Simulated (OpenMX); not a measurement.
# InRh (P1) in OpenMX: convergence with criterion

Aim: find how far criterion must go before the results for InRh settle, at PBE. This setting moves, with any that are tied to it; all else stays.

Program: OpenMX 3.8.5. These are calculated values, not measurements. Logs are shortened: lines on timing, memory, paths and dates and some standing lists are left out, and cuts for length are marked.

**1. The cell of the first run**

The typed cell holds 2 atoms: a = 3.196 Å, b = 3.196 Å, c = 3.196 Å, α = 90.00°, β = 90.00°, γ = 90.00°.

The cell isn't the ideal one: atoms moved at random, drawn with an rms of 0.05 Å.

**2. With criterion 1.0e-3**

File InRh.dat:

```
System.CurrrentDirectory             ./
System.Name                          InRh
DATA.PATH                            ./DFT_DATA13
level.of.stdout                      1
level.of.fileout                     0
Species.Number                       2
<Definition.of.Atomic.Species
  In  In7.0-s3p2d1           In_PBE13
  Rh  Rh7.0-s3p2d1           Rh_PBE13
Definition.of.Atomic.Species>

Atoms.Number                         2
Atoms.SpeciesAndCoordinates.Unit     Ang
<Atoms.SpeciesAndCoordinates
    1  In    1.5844361760    1.6136124600    1.6090198080   6.500  6.500
    2  Rh    0.0033941520   -0.0329763280   -0.0168333320   7.500  7.500
Atoms.SpeciesAndCoordinates>

Atoms.UnitVectors.Unit               Ang
<Atoms.UnitVectors
     3.1960000000    0.0000000000    0.0000000000
     0.0000000000    3.1960000000    0.0000000000
     0.0000000000    0.0000000000    3.1960000000
Atoms.UnitVectors>

scf.XcType                           GGA-PBE
scf.SpinPolarization                 off
scf.ElectronicTemperature            580.226
scf.energycutoff                     500.0
scf.maxIter                          100
scf.EigenvalueSolver                 band
scf.Kgrid                            7 7 7
scf.Mixing.Type                      rmm-diisk
scf.Init.Mixing.Weight               0.05
scf.Min.Mixing.Weight                0.001
scf.Max.Mixing.Weight                0.3
scf.Mixing.History                   25
scf.Mixing.StartPulay                8
scf.criterion                        1.0e-3
scf.stress.tensor                    on
MD.Type                              nomd
```

Potentials or basis: OpenMX 2013 PBE set, In7.0-s3p2d1, Rh7.0-s3p2d1, grid cutoff 500 Ry.

Run with:

```console
> openmx InRh.dat -nt 1 > InRh.std
```

InRh.out:

```text
Required cutoff energy (Ryd) for 3D-grids = 500.0000
      Used cutoff energy (Ryd) for 3D-grids = 477.2953, 477.2953, 477.2953
  Num. of grids of a-, b-, and c-axes = 42, 42, 42

  Num.Grid1.    42
  Num.Grid2.    42
  Num.Grid3.    42

  Cell_Volume =    220.301177908291 (Bohr^3)
  GridVol     =      0.002973506882 (Bohr^3)
  Cell vectors (bohr) of the grid cell (gtv)
    gtv_a =  0.143799149036,  0.000000000000,  0.000000000000
    gtv_b =  0.000000000000,  0.143799149036,  0.000000000000
    gtv_c =  0.000000000000,  0.000000000000,  0.143799149036
    |gtv_a| =  0.143799149036
    |gtv_b| =  0.143799149036
    |gtv_c| =  0.143799149036

***********************************************************

***********************************************************
                  SCF history at MD= 1
***********************************************************

   SCF=   1  NormRD=  1.000000000000  Uele= -21.175853360362
   SCF=   2  NormRD=  0.513610245369  Uele= -21.190810491652
   SCF=   3  NormRD=  0.472384257013  Uele= -21.211897328965
   SCF=   4  NormRD=  0.333056589449  Uele= -21.309085295602
   SCF=   5  NormRD=  0.222018942468  Uele= -21.410160324795
   SCF=   6  NormRD=  0.149171231491  Uele= -21.474491317979
   SCF=   7  NormRD=  0.100728903162  Uele= -21.515899242248
   SCF=   8  NormRD=  0.068344359376  Uele= -21.542601645101
   SCF=   9  NormRD=  0.003619369057  Uele= -21.593018723428
   SCF=  10  NormRD=  0.000396193728  Uele= -21.591573148208
   SCF=  11  NormRD=  0.000191742664  Uele= -21.591778996324

***********************************************************
        Total energy (Hartree) at MD = 1
***********************************************************

  Uele.        -21.591778996324

  Ukin.         81.368483106554
  UH0.       -2313.413081356168
  UH1.           0.006075883015
  Una.         -67.165829097713
  Unl.         -12.016648292446
  Uxc0.        -11.232283869469
  Uxc1.        -11.232283869469
  Ucore.      2192.168190034396
  Uhub.          0.000000000000
  Ucs.           0.000000000000
  Uzs.           0.000000000000
  Uzo.           0.000000000000
  Uef.           0.000000000000
  UvdW           0.000000000000
  Utot.       -141.517377461302

  Note:
[... 19 lines left out ...]
  (see also PRB 72, 045121(2005) for the energy contributions)

  Chemical potential (Hartree)      -0.157378997881

***********************************************************
           Eigenvalues (Hartree) of SCF KS-eq.
***********************************************************

   Chemical Potential (Hatree) =  -0.15737899788117
   Number of States            =  28.00000000000007
   Eigenvalues
              Up-spin           Down-spin

   kloop=0
   k1=  -0.42857 k2=  -0.42857 k3=  -0.42857

    1   -1.84972572881197  -1.84972572881197
    2   -1.84964780484572  -1.84964780484572
    3   -1.84962412491531  -1.84962412491531
    4   -0.71402621047508  -0.71402621047508
    5   -0.71339835199543  -0.71339835199543
    6   -0.71335023133612  -0.71335023133612
[... 13 lines left out ...]
   20    0.09826534007309   0.09826534007309
   21    0.19890304158169   0.19890304158169
   [... 7 higher levels ...]

   kloop=1
   k1=  -0.42857 k2=  -0.42857 k3=  -0.28571

    1   -1.84951010980049  -1.84951010980049
    2   -1.84945080412688  -1.84945080412688
    3   -1.84835069698063  -1.84835069698063
    4   -0.71511646928902  -0.71511646928902
    5   -0.71174257843879  -0.71174257843879
    6   -0.71168045294410  -0.71168045294410
[... 13 lines left out ...]
   20    0.20080342409470   0.20080342409470
   21    0.29640253300565   0.29640253300565
   [... 7 higher levels ...]

   [... 169 further k-points ...]

   kloop=171
   k1=   0.00000 k2=  -0.00000 k3=   0.00000

    1   -1.84579659645911  -1.84579659645911
    2   -1.84573591514915  -1.84573591514915
    3   -1.84571701952914  -1.84571701952914
    4   -0.72187230278579  -0.72187230278579
    5   -0.72182282196740  -0.72182282196740
    6   -0.70274683195856  -0.70274683195856
[... 13 lines left out ...]
   20    0.81914767108455   0.81914767108455
   21    0.82233925844154   0.82233925844154
   [... 7 higher levels ...]

***********************************************************
                   Mulliken populations
***********************************************************

  Total spin moment (muB)   0.000000000

                    Up spin      Down spin     Sum           Diff
      1   In      6.418020816  6.418020816  12.836041632   0.000000000
      2   Rh      7.581979184  7.581979184  15.163958368   0.000000000

 Sum of MulP: up   =    14.00000 down          =    14.00000
              total=    28.00000 ideal(neutral)=    28.00000

  Decomposed Mulliken populations

    1   In          Up spin      Down spin     Sum           Diff
            multiple
  s           0    0.647372294  0.647372294   1.294744589   0.000000000
   sum over m      0.647372294  0.647372294   1.294744589   0.000000000
  s           1    0.002400088  0.002400088   0.004800177   0.000000000
   sum over m      0.002400088  0.002400088   0.004800177   0.000000000
  s           2    0.004497092  0.004497092   0.008994184   0.000000000
   sum over m      0.004497092  0.004497092   0.008994184   0.000000000
   sum over m+mul  0.654269475  0.654269475   1.308538950   0.000000000
  px          0    0.266794596  0.266794596   0.533589192   0.000000000
  py          0    0.266799535  0.266799535   0.533599071   0.000000000
  pz          0    0.266796647  0.266796647   0.533593294   0.000000000
   sum over m      0.800390778  0.800390778   1.600781557   0.000000000
  px          1   -0.006550319 -0.006550319  -0.013100639   0.000000000
  py          1   -0.006615122 -0.006615122  -0.013230244   0.000000000
  pz          1   -0.006565724 -0.006565724  -0.013131448   0.000000000
   sum over m     -0.019731165 -0.019731165  -0.039462330   0.000000000
   sum over m+mul  0.780659613  0.780659613   1.561319226   0.000000000
  d3z^2-r^2   0    0.998960839  0.998960839   1.997921678   0.000000000
  dx^2-y^2    0    0.998957715  0.998957715   1.997915431   0.000000000
  dxy         0    0.995062898  0.995062898   1.990125796   0.000000000
  dxz         0    0.995040349  0.995040349   1.990080698   0.000000000
  dyz         0    0.995069927  0.995069927   1.990139853   0.000000000
   sum over m      4.983091728  4.983091728   9.966183456   0.000000000
   sum over m+mul  4.983091728  4.983091728   9.966183456   0.000000000

    2   Rh          Up spin      Down spin     Sum           Diff
            multiple
  s           0    0.216851120  0.216851120   0.433702240   0.000000000
   sum over m      0.216851120  0.216851120   0.433702240   0.000000000
  s           1   -0.022525055 -0.022525055  -0.045050110   0.000000000
   sum over m     -0.022525055 -0.022525055  -0.045050110   0.000000000
  s           2    0.008567485  0.008567485   0.017134970   0.000000000
   sum over m      0.008567485  0.008567485   0.017134970   0.000000000
   sum over m+mul  0.202893550  0.202893550   0.405787101   0.000000000
  px          0    1.000083057  1.000083057   2.000166114   0.000000000
  py          0    1.000078801  1.000078801   2.000157602   0.000000000
  pz          0    1.000082040  1.000082040   2.000164080   0.000000000
   sum over m      3.000243898  3.000243898   6.000487796   0.000000000
  px          1    0.077052594  0.077052594   0.154105188   0.000000000
  py          1    0.077150390  0.077150390   0.154300780   0.000000000
  pz          1    0.077076595  0.077076595   0.154153190   0.000000000
   sum over m      0.231279579  0.231279579   0.462559159   0.000000000
   sum over m+mul  3.231523477  3.231523477   6.463046955   0.000000000
  d3z^2-r^2   0    0.801422861  0.801422861   1.602845722   0.000000000
  dx^2-y^2    0    0.801347983  0.801347983   1.602695967   0.000000000
  dxy         0    0.848292883  0.848292883   1.696585767   0.000000000
  dxz         0    0.848166868  0.848166868   1.696333735   0.000000000
  dyz         0    0.848331561  0.848331561   1.696663122   0.000000000
   sum over m      4.147562156  4.147562156   8.295124313   0.000000000
   sum over m+mul  4.147562156  4.147562156   8.295124313   0.000000000

***********************************************************
       xyz-coordinates (Ang) and forces (Hartree/Bohr)
***********************************************************

<coordinates.forces
  2
    1    In     1.58444   1.61361   1.60902   0.002730818515 -0.007845452880 -0.004517933322
    2    Rh     0.00339  -0.03298  -0.01683  -0.002808768195  0.007713729226  0.004393134602
coordinates.forces>

***********************************************************
       Fractional coordinates of the final structure
***********************************************************

     1     In     0.49575600000000   0.50488500000000   0.50344800000000
     2     Rh     0.00106200000000   0.98968200000000   0.99473300000000
```

InRh.std:

```text
*******************************************************
 Welcome to OpenMX   Ver. 3.8.5
 Copyright (C), 2002-2014, T. Ozaki
 OpenMX comes with ABSOLUTELY NO WARRANTY.
 This is free software, and you are welcome to
 redistribute it under the constitution of the GNU-GPL.
*******************************************************
[... 216 lines left out ...]
  Uzs   =       0.000000000000
  Uzo   =       0.000000000000
  Uef   =       0.000000000000
  UvdW  =       0.000000000000
  Utot  =    -141.517377461302

*******************************************************
             MD or geometry opt. at MD = 1
*******************************************************

outputting data on grids to files...

The calculation was normally finished.
```

Wall time 49 s (1 thread of Arm Neoverse V2, shared host); peak memory 0.82 GiB.

Results:

- Free energy: -3850.8963 eV
- Pressure: 12.8 GPa
- Largest force: 0.486 eV/Å
- Band gap on the k mesh: none (metal or under the smearing width)
- Mulliken charges: In +0.16; Rh -0.16 e

**3. With criterion 1.0e-4**

Changes to InRh.dat since step 2:

```diff
@@ -38,3 +38,3 @@
 scf.Mixing.StartPulay                8
-scf.criterion                        1.0e-3
+scf.criterion                        1.0e-4
 scf.stress.tensor                    on
```

Potentials or basis: OpenMX 2013 PBE set, In7.0-s3p2d1, Rh7.0-s3p2d1, grid cutoff 500 Ry.

Run with:

```console
> openmx InRh.dat -nt 1 > InRh.std
```

It took 51 s on 1 thread of Arm Neoverse V2, shared host; peak memory 0.82 GiB.

What came out:

* Free energy: -3850.8968 eV
* Pressure: 12.8 GPa
* Largest force: 0.486 eV/Å
* Band gap on the k mesh: none (metal or under the smearing width)
* Mulliken charges: In +0.16; Rh -0.16 e

**4. With criterion 1.0e-5**

Changes to InRh.dat since step 3:

```diff
@@ -38,3 +38,3 @@
 scf.Mixing.StartPulay                8
-scf.criterion                        1.0e-4
+scf.criterion                        1.0e-5
 scf.stress.tensor                    on
```

Run with:

```console
> openmx InRh.dat -nt 1 > InRh.std
```

Wall time 53 s (1 thread of Arm Neoverse V2, shared host); peak memory 0.82 GiB.

What came out:

```yaml
Free_energy: -3850.8968 eV
Pressure: 12.8 GPa
Largest_force: 0.486 eV/Å
Band_gap_on_the_k_mesh: none (metal or under the smearing width)
Mulliken_charges: In +0.16; Rh -0.16 e
```

**5. With criterion 1.0e-6**

Changes to InRh.dat since step 4:

```diff
@@ -38,3 +38,3 @@
 scf.Mixing.StartPulay                8
-scf.criterion                        1.0e-5
+scf.criterion                        1.0e-6
 scf.stress.tensor                    on
```

Run with:

```console
> openmx InRh.dat -nt 1 > InRh.std
```

Run time: 53 s. Hardware: 1 thread of Arm Neoverse V2, shared host; peak memory 0.82 GiB.

Results:

* Free energy: -3850.8968 eV
* Pressure: 12.8 GPa
* Largest force: 0.486 eV/Å
* Band gap on the k mesh: none (metal or under the smearing width)
* Mulliken charges: In +0.16; Rh -0.16 e

**6. With criterion 1.0e-7**

Changes to InRh.dat since step 5:

```diff
@@ -38,3 +38,3 @@
 scf.Mixing.StartPulay                8
-scf.criterion                        1.0e-6
+scf.criterion                        1.0e-7
 scf.stress.tensor                    on
```

Potentials or basis: OpenMX 2013 PBE set, In7.0-s3p2d1, Rh7.0-s3p2d1, grid cutoff 500 Ry.

Run with:

```console
> openmx InRh.dat -nt 1 > InRh.std
```

It took 56 s on 1 thread of Arm Neoverse V2, shared host; peak memory 0.82 GiB.

Results:

```yaml
Free_energy: -3850.8968 eV
Pressure: 12.8 GPa
Largest_force: 0.486 eV/Å
Band_gap_on_the_k_mesh: none (metal or under the smearing width)
Mulliken_charges: In +0.16; Rh -0.16 e
```

**7. With criterion 1.0e-8**

Changes to InRh.dat since step 6:

```diff
@@ -38,3 +38,3 @@
 scf.Mixing.StartPulay                8
-scf.criterion                        1.0e-7
+scf.criterion                        1.0e-8
 scf.stress.tensor                    on
```

Run with:

```console
> openmx InRh.dat -nt 1 > InRh.std
```

Wall time 58 s (1 thread of Arm Neoverse V2, shared host); peak memory 0.82 GiB.

Results:

```yaml
Free_energy: -3850.8968 eV
Pressure: 12.8 GPa
Largest_force: 0.486 eV/Å
Band_gap_on_the_k_mesh: none (metal or under the smearing width)
Mulliken_charges: In +0.16; Rh -0.16 e
```

**8. With criterion 1.0e-9**

Changes to InRh.dat since step 7:

```diff
@@ -38,3 +38,3 @@
 scf.Mixing.StartPulay                8
-scf.criterion                        1.0e-8
+scf.criterion                        1.0e-9
 scf.stress.tensor                    on
```

Run with:

```console
> openmx InRh.dat -nt 1 > InRh.std
```

It took 60 s on 1 thread of Arm Neoverse V2, shared host; peak memory 0.82 GiB.

Results:

```yaml
Free_energy: -3850.8968 eV
Pressure: 12.8 GPa
Largest_force: 0.486 eV/Å
Band_gap_on_the_k_mesh: none (metal or under the smearing width)
Mulliken_charges: In +0.16; Rh -0.16 e
```

**9. With criterion 1.0e-10**

Changes to InRh.dat since step 8:

```diff
@@ -38,3 +38,3 @@
 scf.Mixing.StartPulay                8
-scf.criterion                        1.0e-9
+scf.criterion                        1.0e-10
 scf.stress.tensor                    on
```

Potentials or basis: OpenMX 2013 PBE set, In7.0-s3p2d1, Rh7.0-s3p2d1, grid cutoff 500 Ry.

Run with:

```console
> openmx InRh.dat -nt 1 > InRh.std
```

Wall time 62 s (1 thread of Arm Neoverse V2, shared host); peak memory 0.82 GiB.

Results (log left out):

```
Free energy            : -3850.8968 eV
Pressure               : 12.8 GPa
Largest force          : 0.486 eV/Å
Band gap on the k mesh : none (metal or under the smearing width)
Mulliken charges       : In +0.16; Rh -0.16 e
```

**10. Result**

```csv
criterion,"energy less the tightest run, at zero smearing (meV/atom)",SCF cycles,CPU time (s),peak memory (GiB)
1.0e-3,0.23,11,49,0.82
1.0e-4,0.01,12,51,0.82
1.0e-5,0.00,13,53,0.82
1.0e-6,0.00,13,53,0.82
1.0e-7,0.00,15,56,0.82
1.0e-8,0.00,16,58,0.82
1.0e-9,0.00,17,60,0.82
1.0e-10,0.00,18,62,0.82
```

Against the tightest run, the energy stays within 1 meV/atom from 1.0e-3 on. The tightest run that finished is the yardstick and may itself not be fully converged.

Caveats: the basis of atomic orbitals isn't converged, which shifts pressures, moduli and gaps.
